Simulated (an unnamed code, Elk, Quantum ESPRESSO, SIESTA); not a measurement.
## One calculation of GaN, 12 ways

```xyz
2
Lattice="0.0000 2.2535 2.2535 2.2535 0.0000 2.2535 2.2535 2.2535 0.0000" Properties=species:S:1:pos:R:3 pbc="T T T"
Ga    0.0000    0.0000    0.0000
N     1.1268    1.1268    1.1268
```

The cell is a database's computed one, not the measured one.

Alike in all runs: task band structure; functional PBE; k mesh 10 × 10 × 10; occupations fermi-dirac, width 0.05 eV; no spin polarisation; no spin-orbit coupling. Pressure is positive in compression and, in plane waves, holds the error of the finite cutoff, which the unnamed code's Pulay term estimates and takes out. Gaps are the smaller of the mesh's and the band path's.

```csv
program and potentials,plane-wave cutoff (eV),notes,band gap (eV),pressure (GPa)
"Quantum ESPRESSO, SPMS 1.0 PBE",1197,9 valence electrons an atom on average,1.77,5.54
"Quantum ESPRESSO, unnamed-code NC SR PBE",1238,9 valence electrons an atom on average,1.74,5.31
"Quantum ESPRESSO, JTH 2.0 PBE",680,9 valence electrons an atom on average,1.72,4.66
"Quantum ESPRESSO, PseudoDojo 0.5 SR PBE standard",1143,9 valence electrons an atom on average,1.76,5.18
"Quantum ESPRESSO, SG15 PBE 1.2",1197,9 valence electrons an atom on average,1.78,5.40
"Quantum ESPRESSO, PseudoDojo 0.5 SR PBE stringent",1551,13 valence electrons an atom on average,1.75,4.71
"Quantum ESPRESSO, GBRV 1.5 PBE",762,12 valence electrons an atom on average,1.74,5.34
"Elk, all-electron APW+lo",-,-,1.73,-
"unnamed code, SPMS NC",1034,9 valence electrons an atom on average; Pulay term of +0.19 GPa included,1.76,5.60
"unnamed code, unnamed-code PAW (files of its older set among them)",1300,13 valence electrons an atom on average,1.73,4.95
"unnamed code, JTH PAW",3600,9 valence electrons an atom on average,1.71,5.61
"SIESTA, files PseudoDojo sr-pbe-0.4.1-standard, SZP (energy shift 0.01 Ry)",-,atomic basis; 9 valence electrons an atom on average,1.93,10.04
```

The band gap spans 1.71 (unnamed code, JTH PAW) to 1.93 eV (SIESTA, files PseudoDojo sr-pbe-0.4.1-standard, SZP (energy shift 0.01 Ry)), with all-electron results at 1.73. The pressure spans 4.66 (Quantum ESPRESSO, JTH 2.0 PBE) to 10.04 GPa (SIESTA, files PseudoDojo sr-pbe-0.4.1-standard, SZP (energy shift 0.01 Ry)). The pressure on the cell as given of SIESTA, files PseudoDojo sr-pbe-0.4.1-standard, SZP (energy shift 0.01 Ry) lies far from the others; the cause wasn't traced. Rows in atomic bases carry the error of their basis and grid, which can be large.

The functional is the same throughout but for its coding, so the spread measures potentials, basis and numerics; runs on potential files found faulty are left out.

Wall-clock times with 2 atoms in the input: PBE band structure in the unnamed code (3 runs), 5 to 34 s each on 2 threads. They ran on various Arm Neoverse processors. Each time covers all that its run computed. The hosts were shared, and the unnamed code was a development build. The version of Quantum ESPRESSO was 7.5.
